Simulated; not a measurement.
Write the native input for the program that does the following.

- Task: relaxation of cell and atoms
- Functional: revPBE
- Potentials or basis: built-in PAW
- Cutoff: 420 eV (not typed: the program's choice for these potentials)
- k mesh: 11 × 11 × 11
- Occupations: fermi-dirac, width 0.05 eV
- Spin: no spin polarisation

Crystal: Ge2Mo.

```
Mo Ge
1.0
    -1.66010    1.66010    4.09319
     1.66010   -1.66010    4.09319
     1.66010    1.66010   -4.09319
Mo Ge
1 2
Cartesian
  0.0000 0.0000 0.0000
  0.0000 0.0000 2.7697
  0.0000 0.0000 5.4167
```

The cell comes from a database or a generator and needn't be the stable form of this composition.

One way to write it, as run:

input.yaml

```yaml
crystal:
  lattice:
    - [-1.6600964644, 1.6600964644, 4.0931896642]
    - [1.6600964644, -1.6600964644, 4.0931896642]
    - [1.6600964644, 1.6600964644, -4.0931896642]
  atoms:
    - { symbol: Mo, position: [0.0, 0.0, 0.0] }
    - { symbol: Ge, position: [0.33832571, 0.33832571, 0.0] }
    - { symbol: Ge, position: [0.66167429, 0.66167429, 0.0] }
hamiltonian:
  xc: revpbe
  pseudopotentials: { kind: paw }
kpoints:
  mp_grid: { grid: [11, 11, 11] }
scf:
  occupations: { method: fermi_dirac, width: 0.05 }
output:
  forces: true
  stress: true
  eigenvalues: true
  write_density: true
  write_potential: true
  elf: true
  volumetric_format: npy
relax:
  f_tol: 0.01
  max_steps: 40
  cell: { stress_tol: 0.05 }
```

Potentials or basis: built-in PAW.

Run with:

```sh
$ dft run input.yaml --threads 2 --pin off --max-ram 5632MiB --backend cpu --events-out ev --progress --plain --runs-dir out
```

It gave:

* Relaxed volume: 15.57 Å³/atom
* Relaxed cell: a = 4.789 Å, b = 4.789 Å, c = 4.789 Å, α = 139.05°, β = 139.05°, γ = 59.30°
* Space group after relaxing (to 0.05 Å): I4/mmm (No. 139)
* Energy gained by relaxing: 10.0 meV/atom
* Ionic steps: 5
* Pressure after relaxing: 0.0 GPa
* Largest force after relaxing: 0.005 eV/Å
* Band gap on the k mesh: none (metal or under the smearing width)

Caveat: the plane-wave basis is chosen anew once the cell has moved, so the energies of steps on either side of that aren't comparable; the PAW data sets come from PBE, with cores solved anew for the run's functional, which leaves a small shift of forces and pressure.

It took 39 s on 2 threads of Arm Neoverse N1, with other jobs on the host, peak memory 0.46 GiB.
